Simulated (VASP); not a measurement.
# Al15CoN16 (a cell with a defect) in VASP: further runs, part 2 of 2

VASP 6.6.1. The steps go on from the part before.

## (3) Single point, PBEsol+U, collinear spin, ferromagnetic start

Contents of INCAR:

```
ALGO     = Normal         # electronic algorithm
EDIFF    = 1E-5           # SCF threshold, eV
ENCUT    = 450            # plane-wave cutoff, eV
GGA      = PS             # functional
ISIF     = 2              # what is computed and relaxed
ISMEAR   = 0              # smearing method
ISPIN    = 2              # spin polarisation
ISYM     = 0            
KPAR     = 4            
LASPH    = True           # aspherical terms in the spheres
LCHARG   = False          # write CHGCAR
LDAU     = True           # DFT+U
LDAUJ    = 0 0 0        
LDAUL    = 2 -1 -1        # shell
LDAUPRINT= 1            
LDAUTYPE = 2            
LDAUU    = 4 0 0          # U, eV
LMAXMIX  = 4              # l up to which the mixer works
LORBIT   = 11             # projections on sites
LREAL    = Auto         
LWAVE    = False          # write WAVECAR
MAGMOM   = 2 0 0 0 0 0 0 0 0 0 0 0 0 0 0 0 0 0 0 0 0 0 0 0 0 0 0 0 0 0 0 0 # initial moments
NBANDS   = 93             # bands
NELM     = 120            # most SCF steps
PREC     = Accurate       # precision mode
SIGMA    = 0.03           # smearing width, eV
```

Contents of KPOINTS:

```
k-points
0
Gamma
  3 3 2
```

Contents of POSCAR:

```
Al15CoN16                               
1.0
    6.2200008610      0.0000000000      0.0000000000
   -3.1100004305      5.3866787572      0.0000000000
    0.0000000000      0.0000000000      9.9600000000
  Co              Al              N             
     1    15    16
Direct
     0.3347336940401443    0.1677450543209002    0.0020303404667590
     0.3338702708087025    0.1670308890221292    0.4992128747003385
     0.3372740824188699    0.6688215054038185    0.0025294420077130
     0.3344704459782102    0.6671625670947322    0.5004180786774337
     0.8330828131134288    0.1653499363307558    0.0023326531515144
     0.8337563870806194    0.1667965770978786    0.5004930338620766
     0.8335570513888769    0.6689739384284413    0.0022617405180556
     0.8342538290775317    0.6674034430080813    0.5004631443781298
     0.1666485482812472    0.3339489958250196    0.2514005718206485
     0.1672475414577860    0.3344513881215140    0.7488866775780549
     0.1671068254513372    0.8334725577970638    0.2513257336923528
     0.1676185379342625    0.8345304767328575    0.7488261447076591
     0.6670427437035732    0.3340889148218684    0.2513982971380935
     0.6673652387614563    0.3345746911375470    0.7486420548441979
     0.6673910955751585    0.8340007391975734    0.2515508706635651
     0.6673092889715647    0.8343885853793745    0.7502117978099802
     0.3332817865737605    0.1670395876802473    0.1985867587828986
     0.3339891448709544    0.1678333144554312    0.6904806988805526
     0.3342172807681419    0.6672947975262192    0.1924434141703502
     0.3349842413197793    0.6681862932529550    0.6906461977566849
     0.8334806010879888    0.1672596722036061    0.1922991993881357
     0.8334330855000419    0.1667828336739061    0.6907463884924077
     0.8339080233911740    0.6673435067475564    0.1922538285500528
     0.8338041553171558    0.6684025441910227    0.6906864591162811
     0.1666809814809187    0.3341731290288671    0.4421871522989821
     0.1638841267668255    0.3382135273830809    0.9394164686855022
     0.1671496083096814    0.8327576145520483    0.4421274526684248
     0.1644139203489351    0.8266398276736353    0.9393379356035001
     0.6681738815408501    0.3343049152122042    0.4422467545276881
     0.6757357400097946    0.3384285322204533    0.9390372294703266
     0.6675610546330187    0.8337969405129814    0.4415387977480726
     0.6680739740381958    0.8343867039662113    0.9415638078435747
```

Potentials or basis: VASP PAW PBE potentials, release 64 (Co, Al, N).

Run with:

```bash
> cat potpaw_PBE.64/Co/POTCAR potpaw_PBE.64/Al/POTCAR potpaw_PBE.64/N/POTCAR > POTCAR
> mpirun -np 4 vasp_std > vasp.out
```

Run time: 12 min. Hardware: 4 MPI ranks of Intel Xeon Platinum 8488C (Sapphire Rapids), shared host; peak memory 0.71 GiB.

It converged, with:

```
Free energy                                           : -247.0347 eV
Largest force                                         : 0.528 eV/Å
Band gap on the k mesh                                : 1.19 eV, indirect (least direct gap 1.39 eV)
Net moment                                            : 4.00 μB per cell
Site moments                                          : Co +2.93; Al +0.00, +0.01; N +0.12, +0.01, -0.00, +0.16, +0.15, +0.00 μB
Valence electrons inside the program's atomic spheres : Co 8.13; Al 0.81, 0.82; N 3.81, 3.84, 3.79, 3.80
```

Forces in eV/Å, atoms in the order of the input:
```
Co  -0.112  0.053 -0.310
Al  -0.010  0.013  0.112
Al  -0.194 -0.081 -0.239
Al  -0.003  0.001  0.027
Al  -0.010  0.190 -0.230
Al   0.002  0.008  0.025
Al   0.140 -0.082 -0.200
Al  -0.022  0.002  0.034
Al  -0.136  0.087  0.091
Al   0.047 -0.030  0.077
Al  -0.045 -0.173  0.017
Al  -0.027  0.000  0.123
Al   0.143  0.121  0.009
Al  -0.006  0.013  0.124
Al   0.013 -0.001 -0.024
Al   0.027 -0.012  0.059
N   -0.082  0.072 -0.326
N   -0.001 -0.005 -0.069
N    0.015  0.006  0.027
N   -0.015 -0.029  0.020
N    0.007 -0.019  0.033
N    0.018  0.030  0.006
N   -0.006 -0.001  0.022
N    0.021 -0.014 -0.019
N    0.024 -0.012 -0.062
N    0.240 -0.129  0.452
N   -0.004  0.039 -0.063
N    0.162  0.240  0.161
N   -0.019 -0.020 -0.073
N   -0.141 -0.272  0.166
N   -0.007  0.003 -0.010
N   -0.018  0.003  0.040
```

Levels at points of the mesh, in eV from the valence-band top:
Spin up:
```csv
k point,band 67,band 68,band 69,band 70,band 71,band 72
"(0.00, 0.00, 0.00)",-0.27,-0.04,0.00,3.63,4.68,4.70
"(0.00, 0.00, 0.50)",-0.85,-0.05,-0.02,4.44,4.44,4.47
```
Spin down:
```csv
k point,band 62,band 63,band 64,band 65,band 66,band 67,band 68,band 69
"(0.00, 0.00, 0.00)",-0.83,-0.83,-0.70,-0.67,1.39,1.56,1.83,2.40
"(0.00, 0.00, 0.50)",-1.01,-0.92,-0.86,-0.62,1.41,1.46,1.81,2.35
```

Eigenvalues of the final occupation matrices:
| site | spin | trace | eigenvalues |
| --- | --- | --- | --- |
| site 1 d | 1 | 4.95 | 0.97 0.98 1.00 1.00 1.00 |
| site 1 d | 2 | 2.14 | 0.12 0.27 0.38 0.39 0.97 |

Caveat: the PAW data sets were made with another functional, which shifts forces and pressure a little.

## (4) Single point, PBEsol+U, collinear spin, ferromagnetic start

Changes to INCAR since step 3:

```diff
@@ -16,3 +16,3 @@
 LDAUTYPE = 2            
-LDAUU    = 4 0 0          # U, eV
+LDAUU    = 6 0 0          # U, eV
 LMAXMIX  = 4              # l up to which the mixer works
@@ -24,2 +24,3 @@
 NELM     = 120            # most SCF steps
+NUPDOWN  = 2              # fixed moment
 PREC     = Accurate       # precision mode
```

KPOINTS is that of step 3.

POSCAR is that of step 3.

Run with:

```bash
> cat potpaw_PBE.64/Co/POTCAR potpaw_PBE.64/Al/POTCAR potpaw_PBE.64/N/POTCAR > POTCAR
> mpirun -np 4 vasp_std > vasp.out
```

Wall time 4.9 min (4 MPI ranks of Intel Xeon Platinum 8488C (Sapphire Rapids), shared host); peak memory 0.71 GiB.

Results (log left out):

| Property | Result |
| --- | --- |
| Free energy | -246.0696 eV |
| Largest force | 0.302 eV/Å |
| Net moment | 2.00 μB per cell |
| Site moments | Co +2.40; Al +0.00; N -0.01, -0.00, -0.12, +0.00 μB |
| Valence electrons inside the program's atomic spheres | Co 8.26; Al 0.81, 0.82; N 3.81, 3.84, 3.78 |

Forces on the atoms (eV/Å):
```
Co  -0.010  0.002  0.074
Al  -0.005  0.009 -0.040
Al  -0.034 -0.011 -0.021
Al  -0.011  0.004 -0.008
Al   0.005  0.021 -0.015
Al  -0.003  0.012 -0.011
Al   0.020 -0.016 -0.008
Al  -0.013 -0.002 -0.009
Al   0.046 -0.017 -0.001
Al  -0.018  0.011  0.009
Al  -0.002  0.045  0.007
Al  -0.001 -0.036  0.014
Al  -0.023 -0.023 -0.002
Al   0.037  0.011  0.021
Al   0.003  0.005 -0.008
Al   0.015 -0.006  0.007
N    0.018  0.009  0.184
N    0.001 -0.007  0.024
N    0.004  0.003 -0.026
N    0.009 -0.007  0.022
N    0.004 -0.008 -0.016
N    0.011 -0.001  0.009
N   -0.007  0.000 -0.017
N    0.002 -0.003  0.017
N   -0.009  0.008  0.021
N   -0.244  0.145 -0.094
N   -0.014 -0.007  0.023
N   -0.010 -0.289 -0.086
N    0.014  0.010  0.013
N    0.234  0.136 -0.080
N   -0.004  0.001 -0.004
N   -0.014  0.001  0.001
```

Eigenvalues of the final occupation matrices:
```tsv
site	spin	trace	eigenvalues
site 1 d	1	4.81	0.93 0.93 0.98 0.98 0.99
site 1 d	2	2.46	0.17 0.17 0.18 0.97 0.97
```

Caveat: the k mesh is coarse (spacing up to 0.39 Å⁻¹), so the values aren't converged; the PAW data sets were made with another functional, which shifts forces and pressure a little; the total moment is fixed, so each spin has its own Fermi level.

## (5) Single point, PBEsol+U, collinear spin, ferromagnetic start

Changes to INCAR since step 4:

```diff
@@ -16,3 +16,3 @@
 LDAUTYPE = 2            
-LDAUU    = 6 0 0          # U, eV
+LDAUU    = 4 0 0          # U, eV
 LMAXMIX  = 4              # l up to which the mixer works
```

Contents of KPOINTS:

```
k-points
0
Gamma
  4 4 2
```

POSCAR is that of step 4.

Run with:

```bash
> cat potpaw_PBE.64/Co/POTCAR potpaw_PBE.64/Al/POTCAR potpaw_PBE.64/N/POTCAR > POTCAR
> mpirun -np 4 vasp_std > vasp.out
```

Run time: 7.8 min. Hardware: 4 MPI ranks of Intel Xeon Platinum 8488C (Sapphire Rapids), shared host; peak memory 0.93 GiB.

It converged, with:

```yaml
Free_energy: -246.7837 eV
Largest_force: 0.109 eV/Å
Net_moment: 2.00 μB per cell
Site_moments: Co +2.17; Al +0.00; N -0.02, +0.00, -0.00, -0.07 μB
Valence_electrons_inside_the_program's_atomic_spheres: Co 8.25; Al 0.81, 0.82; N 3.80, 3.84, 3.78
```

Forces in eV/Å, atoms in the order of the input:
```
Co  -0.004  0.005 -0.097
Al  -0.007  0.007  0.052
Al  -0.064 -0.029 -0.083
Al   0.006  0.014  0.013
Al  -0.003  0.061 -0.079
Al  -0.001 -0.009  0.010
Al   0.049 -0.043 -0.071
Al  -0.031  0.010  0.011
Al  -0.059  0.042 -0.037
Al   0.016 -0.007  0.054
Al  -0.004 -0.075 -0.029
Al   0.000  0.002  0.057
Al   0.085  0.040 -0.046
Al   0.008 -0.006  0.080
Al   0.004  0.005 -0.032
Al   0.015 -0.006  0.047
N    0.001 -0.002 -0.005
N    0.000 -0.007 -0.035
N    0.002  0.002  0.013
N   -0.001 -0.013 -0.007
N    0.005 -0.006  0.024
N    0.012  0.009 -0.021
N   -0.004  0.000  0.024
N    0.011 -0.007 -0.013
N    0.022 -0.009 -0.019
N   -0.035  0.034  0.076
N   -0.013  0.028 -0.017
N   -0.002 -0.052  0.086
N   -0.019 -0.009 -0.029
N    0.030  0.019  0.067
N   -0.004  0.001 -0.004
N   -0.014  0.001  0.008
```

Eigenvalues of the final occupation matrices:
| site | spin | trace | eigenvalues |
| --- | --- | --- | --- |
| site 1 d | 1 | 4.70 | 0.91 0.91 0.95 0.97 0.97 |
| site 1 d | 2 | 2.57 | 0.21 0.22 0.22 0.96 0.96 |

Caveat: the PAW data sets were made with another functional, which shifts forces and pressure a little; the total moment is fixed, so each spin has its own Fermi level. The state reached can hang on the start; a lower one may exist.

## (6) Single point, PBEsol+U, collinear spin, ferromagnetic start

Changes to INCAR since step 5:

```diff
@@ -21,6 +21,6 @@
 LWAVE    = False          # write WAVECAR
-MAGMOM   = 2 0 0 0 0 0 0 0 0 0 0 0 0 0 0 0 0 0 0 0 0 0 0 0 0 0 0 0 0 0 0 0 # initial moments
+MAGMOM   = 4 0 0 0 0 0 0 0 0 0 0 0 0 0 0 0 0 0 0 0 0 0 0 0 0 0 0 0 0 0 0 0 # initial moments
 NBANDS   = 93             # bands
 NELM     = 120            # most SCF steps
-NUPDOWN  = 2              # fixed moment
+NUPDOWN  = 4              # fixed moment
 PREC     = Accurate       # precision mode
```

Contents of KPOINTS:

```
k-points
0
Gamma
  3 3 2
```

POSCAR is that of step 5.

Potentials or basis: VASP PAW PBE potentials, release 64 (Co, Al, N).

Run with:

```bash
> cat potpaw_PBE.64/Co/POTCAR potpaw_PBE.64/Al/POTCAR potpaw_PBE.64/N/POTCAR > POTCAR
> mpirun -np 4 vasp_std > vasp.out
```

OUTCAR:

```text
EDIFF = 1E-5
   ENCUT = 450
   GGA = PS
   ISIF = 2
   ISMEAR = 0
   ISPIN = 2
   ISYM = 0
   LASPH = True
   LORBIT = 11
   LREAL = Auto
   NELM = 120
   NUPDOWN = 4
   PREC = Accurate

 ion  position               nearest neighbor table
   1  0.335  0.168  0.002-  28 1.94  30 1.94  26 1.94  17 1.96  13 3.06  11 3.07   9 3.07  14 3.10
                            12 3.10  10 3.10   5 3.11   3 3.11   7 3.11   7 3.11   3 3.11   5 3.11
   2  0.334  0.167  0.499-  29 1.89  27 1.89  25 1.89  18 1.91  13 3.05  11 3.05   9 3.05  12 3.06
                            14 3.07  10 3.07   8 3.11   4 3.11   6 3.11   6 3.11   4 3.11   8 3.11
   3  0.337  0.669  0.003-  32 1.88  26 1.89  28 1.89  19 1.89  15 3.05  11 3.06   9 3.07  16 3.08
                             5 3.09   7 3.09  10 3.10  12 3.11   1 3.11   1 3.11   7 3.13   5 3.13
   4  0.334  0.667  0.500-  27 1.88  25 1.89  31 1.89  20 1.89  10 3.06  15 3.06  12 3.06   9 3.06
                            11 3.06  16 3.07   6 3.11   8 3.11   2 3.11   2 3.11   8 3.11   6 3.11
[... 1975 lines left out ...]
      1.56048      4.49457      9.37798        -0.014352      0.005744      0.038676
 -----------------------------------------------------------------------------------
    total drift:                                0.000878      0.008150      0.014224

  FREE ENERGIE OF THE ION-ELECTRON SYSTEM (eV)
  ---------------------------------------------------
  free  energy   TOTEN  =      -247.0246361183 eV

  energy  without entropy=     -247.0246361183  energy(sigma->0) =     -247.02463612

 total charge

# of ion       s       p       d       tot
------------------------------------------
    1        0.470   0.607   7.054   8.131
    2        0.369   0.443   0.000   0.812
    3        0.370   0.444   0.000   0.814
    4        0.370   0.447   0.000   0.817
    5        0.372   0.447   0.000   0.818
    6        0.370   0.447   0.000   0.817
[... 24 lines left out ...]
   31        1.223   2.619   0.000   3.842
   32        1.223   2.618   0.000   3.842
--------------------------------------------------
tot         25.620  48.964   7.054  81.638

 magnetization (x)

# of ion       s       p       d       tot
------------------------------------------
    1        0.013   0.103   2.811   2.927
    2        0.000   0.000   0.000   0.000
    3        0.003   0.005   0.000   0.008
    4        0.000   0.001   0.000   0.001
    5        0.001   0.002   0.000   0.003
    6        0.000   0.001   0.000   0.001
[... 24 lines left out ...]
   31        0.000   0.002   0.000   0.003
   32       -0.000   0.000   0.000  -0.000
--------------------------------------------------
tot          0.061   0.730   2.811   3.601
```

OSZICAR:

```text
N       E                     dE             d eps       ncg     rms          rms(c)
DAV:   1     0.659053987161E+03    0.65905E+03   -0.55583E+04  3720   0.119E+03
DAV:   2    -0.206578845076E+03   -0.86563E+03   -0.81662E+03  4442   0.274E+02
DAV:   3    -0.287072454501E+03   -0.80494E+02   -0.79026E+02  4518   0.938E+01
[... 24 lines left out ...]
DAV:  28    -0.247024648658E+03   -0.21855E-04   -0.66669E-04  4955   0.958E-02    0.187E-02
DAV:  29    -0.247024633586E+03    0.15072E-04   -0.85812E-04  4519   0.122E-01    0.127E-02
DAV:  30    -0.247024637557E+03   -0.39705E-05   -0.16646E-04  3494   0.591E-02    0.964E-03
DAV:  31    -0.247024637269E+03    0.28754E-06   -0.12424E-04  2974   0.503E-02    0.496E-03
DAV:  32    -0.247024633146E+03    0.41232E-05   -0.37326E-04  3889   0.774E-02    0.543E-03
DAV:  33    -0.247024636118E+03   -0.29720E-05   -0.53157E-05  3111   0.266E-02
   1 F= -.24702464E+03 E0= -.24702464E+03  d E =-.287658E-13  mag=     4.0000
```

It took 6.3 min on 4 MPI ranks of Intel Xeon Platinum 8488C (Sapphire Rapids), shared host; peak memory 0.72 GiB.

Results:

```yaml
Free_energy: -247.0246 eV
Largest_force: 0.503 eV/Å
Net_moment: 4.00 μB per cell
Site_moments: Co +2.93; Al +0.00, +0.01; N +0.12, +0.01, -0.00, +0.15, +0.00 μB
Valence_electrons_inside_the_program's_atomic_spheres: Co 8.13; Al 0.81, 0.82; N 3.81, 3.84, 3.79, 3.80
```

Forces in eV/Å, atoms in the order of the input:
```
Co  -0.011  0.116 -0.324
Al  -0.004  0.018  0.110
Al  -0.169 -0.069 -0.218
Al   0.001  0.001  0.032
Al   0.010  0.212 -0.243
Al  -0.005  0.011  0.021
Al   0.156 -0.071 -0.204
Al  -0.025 -0.007  0.030
Al  -0.111  0.127  0.061
Al   0.048 -0.003  0.091
Al   0.001 -0.177 -0.015
Al  -0.001 -0.017  0.139
Al   0.134  0.117  0.069
Al  -0.032 -0.004  0.094
Al   0.002 -0.008 -0.025
Al   0.015 -0.018  0.059
N    0.034  0.146 -0.312
N    0.001 -0.005 -0.069
N    0.007  0.002  0.018
N   -0.009 -0.026 -0.004
N    0.004 -0.023  0.038
N    0.010  0.033  0.019
N   -0.011 -0.001  0.026
N    0.020 -0.022 -0.006
N    0.019 -0.022 -0.062
N    0.129 -0.289  0.345
N   -0.015  0.042 -0.063
N   -0.024  0.227  0.043
N   -0.013 -0.017 -0.069
N   -0.145 -0.283  0.390
N   -0.003  0.005 -0.009
N   -0.014  0.006  0.039
```

Eigenvalues of the final occupation matrices:
```tsv
site	spin	trace	eigenvalues
site 1 d	1	4.95	0.97 0.98 1.00 1.00 1.00
site 1 d	2	2.14	0.12 0.30 0.31 0.44 0.97
```

Caveat: the k mesh is coarse (spacing up to 0.39 Å⁻¹), so the values aren't converged; the PAW data sets were made with another functional, which shifts forces and pressure a little; the total moment is fixed, so each spin has its own Fermi level. The state reached can hang on the start; a lower one may exist.

## (7) Summary

```csv
task,U,fixed moment (μB),cell,k mesh,mesh quality,moment (μB),largest force (eV/Å)
relaxation of the atoms,Co d U = 4 eV,2,"atoms relaxed from: atoms moved at random, drawn with an rms of 0.05 Å",3 × 3 × 2,coarse,2.00,0.03
single point,Co d U = 4 eV,-,as given,3 × 3 × 2,not flagged,4.00,0.53
single point,Co d U = 6 eV,2,as given,3 × 3 × 2,coarse,2.00,0.30
single point,Co d U = 4 eV,2,as given,4 × 4 × 2,not flagged,2.00,0.11
single point,Co d U = 4 eV,4,as given,3 × 3 × 2,coarse,4.00,0.50
```

Alike in all rows: level PBEsol+U; potentials or basis VASP PAW PBE potentials, release 64 (Co, Al, N); spin collinear, ferromagnetic start; cutoff (eV) 450; smearing gaussian 0.03 eV.

Caveats: some runs use coarse meshes; the PAW data sets were made with another functional, which shifts forces and pressure a little; the total moment is fixed, so each spin has its own Fermi level (some runs).

Total energies depend on the potentials used, so only differences within one code and one set of settings carry meaning.
